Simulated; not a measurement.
**How many states can DFT+U reach in NiBr2 (R-3m)?**

Level of theory: PBE+U, U = 5.0 eV, J = 0.7 eV (Liechtenstein form) on Ni d, fully localised double counting, scalar-relativistic datasets, 420 eV, PAW set soft_2, 6×6×6 mesh, Gaussian smearing of 0.05 eV; plane-wave PAW code unnamed.

```xyz
3
Lattice="1.8575 1.0724 6.1000 -1.8575 1.0724 6.1000 0.0000 -2.1449 6.1000" Properties=species:S:1:pos:R:3 pbc="T T T"
Ni    0.0000    0.0000    0.0000
Br    0.0000    0.0000    4.6665
Br    0.0000    0.0000   13.6335
```

The structure is that of a cell as deposited in COD, unrelaxed.

Cell and atoms stay fixed, and the cell was started in 11 ways, without spin–orbit coupling. The starts were built for 8 d electrons on Ni, a formal count that the converged states needn't keep. Starting moments of the plain starts: Ni1 2.00 μB (atoms counted from 1).

Energies count from the lowest free state found; constrained states (a lock kept on the moments, or spin off) can lie above or below free ones. A natural orbital (eigenvector of a shell's occupation matrix) is counted as filled above 0.75 (0.9 in a metal) and as partly filled from 0.35 up to that; ↑ and ↓ are the spin channels.

| state | reached from | ΔE (meV/atom) | gap (eV) | P (GPa) | cell spin moment (μB) | site spin moments (μB) | shell filling | Hubbard energy (eV/cell) | flags |
| --- | --- | --- | --- | --- | --- | --- | --- | --- | --- |
| 1 | random orbitals: single harmonics, high spin (draw 1); natural orbitals of the symmetric run, filled by rank; from atoms, default search; 6 more | 0.0 | 2.09 | 0.8 | 2.00 | Ni 1.61; Br 0.14 | Ni 5↑ 3↓, 8.40 e | 0.55 | – |
| 2 | random orbitals: single harmonics, lower spin (4+4 electrons) (draw 4); random orbitals: pairs of harmonics, lower spin (4+4 electrons) (draw 8) | 159.3 | 1.51 | 0.4 | 0.00 | under 0.05 | Ni 4↑ 4↓, 8.47 e | 0.62 | – |

The lowest free state (state 1) has 8 d electrons in filled orbitals, 2 of them unpaired, the high-spin filling, a gap of 2.09 eV and a whole-number cell moment of 2 μB, as a collinear insulator must have. Its natural occupations are Ni1 spin up: 1.00 1.00 1.00 1.00 1.00; Ni1 spin down: 0.21 0.21 1.00 1.00 1.00. Since all bands are wholly filled or empty, the fractional occupations (0.21) come from mixing of the shell with the neighbours' orbitals (covalency), not from partly filled bands.

State 2 lies 159.3 meV/atom higher, or 0.48 eV per cell. It has 8 filled d spin orbitals, 0 more of one spin than of the other, a gap of 1.51 eV, no net moment on any site and yet an absolute magnetisation of 1.2 μB: the two spins hold equal charge in differently shaped orbitals; natural occupations Ni1 spin up: 0.24 1.00 1.00 1.00 1.00; Ni1 spin down: 0.25 1.00 1.00 1.00 1.00. On Ni1, N↑ − N↓ is 0.01 in size in state 2 against 1.58 in state 1: with fewer parallel spins, state 2 lacks part of the exchange energy behind Hund's first rule. The Hubbard term of the energy is 0.55 eV per cell in state 1 and 0.62 eV in state 2. Of the difference of 0.48 eV per cell, the Hubbard term gives 0.07 eV and all other terms 0.40 eV, so the Hubbard term itself makes little of it, though U shapes both states. The other terms are taken on each state's own density, so they aren't the result of a run without U.

With one Ni ion in the cell, Ni moments can't oppose each other.

Other starts might reach a lower state still. U wasn't fitted or computed for this material, so the results show what this U gives and needn't match the real solid. Gaps are Kohn–Sham gaps over the k-mesh alone and may be smaller between its points.

Run times: 11 timed runs behind this (inputs of 3 atoms) took 6.2 s to 5.2 min of wall time each (median 23 s), on 2 threads of Intel Xeon Platinum 8175M (Skylake/Cascade Lake). Launch command: `dft run input.yaml --threads 2 --pin off --max-ram 3072MiB --backend cpu --events-out ev --progress --plain --runs-dir out`. The hosts were shared, so the times are rough. The program was a development build.
